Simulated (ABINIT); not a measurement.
SmSb:

```
Sm Sb
1.0
     0.00000    3.13400    3.13400
     3.13400    0.00000    3.13400
     3.13400    3.13400    0.00000
Sm Sb
1 1
Direct
  0.50000 0.50000 0.50000
  0.00000 0.00000 0.00000
```

```yaml
Program: ABINIT 10.8.3 (patched build)
Task: relaxation of cell and atoms
Functional: PBEsol
Potentials_or_basis: JTH PAW PBE v2.0
Cutoff: 544 eV
k_mesh: 5 × 5 × 5
Occupations: fermi-dirac, width 0.05 eV
Spin: collinear spin, ferromagnetic start
Starting_moments: "[5.0, 0.0] μB"
Hubbard_terms: Sm f U = 5 eV, J = 0.9 eV
```

At the start: pressure 1.7 GPa; volume 30.78 Å³/atom.

Problem. How do energy, volume and symmetry change on relaxing?

Solution. Over 4 steps the energy falls by 5.6 meV/atom and the volume is 31.85 Å³/atom (+3.5 %); space group Fm-3m (No. 225, to 0.05 Å); moment 5.39 μB per cell.

Step by step:
```
step  energy change (eV)  largest force (eV/Å)  pressure (GPa)  volume (Å³)
   1              0.0000                0.0000            1.73        61.56
   2             -0.0032                0.0000            1.45        61.89
   3             -0.0112                0.0000            0.05        63.62
   4             -0.0112                0.0000            0.00        63.69
```

Final structure:
```cif
data_structure
_symmetry_space_group_name_H-M 'P 1'
_symmetry_Int_Tables_number 1
_cell_length_a 4.4826
_cell_length_b 4.4826
_cell_length_c 4.4826
_cell_angle_alpha 60.000
_cell_angle_beta 60.000
_cell_angle_gamma 60.000
_cell_volume 63.69
loop_
_atom_site_label
_atom_site_type_symbol
_atom_site_fract_x
_atom_site_fract_y
_atom_site_fract_z
_atom_site_occupancy
Sm1 Sm 0.50000 0.50000 0.50000 1
Sb1 Sb 0.00000 0.00000 0.00000 1
```

Caveat: Libxc's GGAs can fail where the two spin gradients oppose each other; the magnetic or orbital state may not be the lowest; the PAW data sets were made with another functional, which shifts forces and pressure a little.

Run time: the PBEsol+U cell relaxation behind this (2 atoms in its input) took 16 min of wall time on one thread of Intel Xeon Platinum 8175M (Skylake/Cascade Lake). Launch command: `abinit run.abi > log 2>&1`. The host was shared with other jobs.
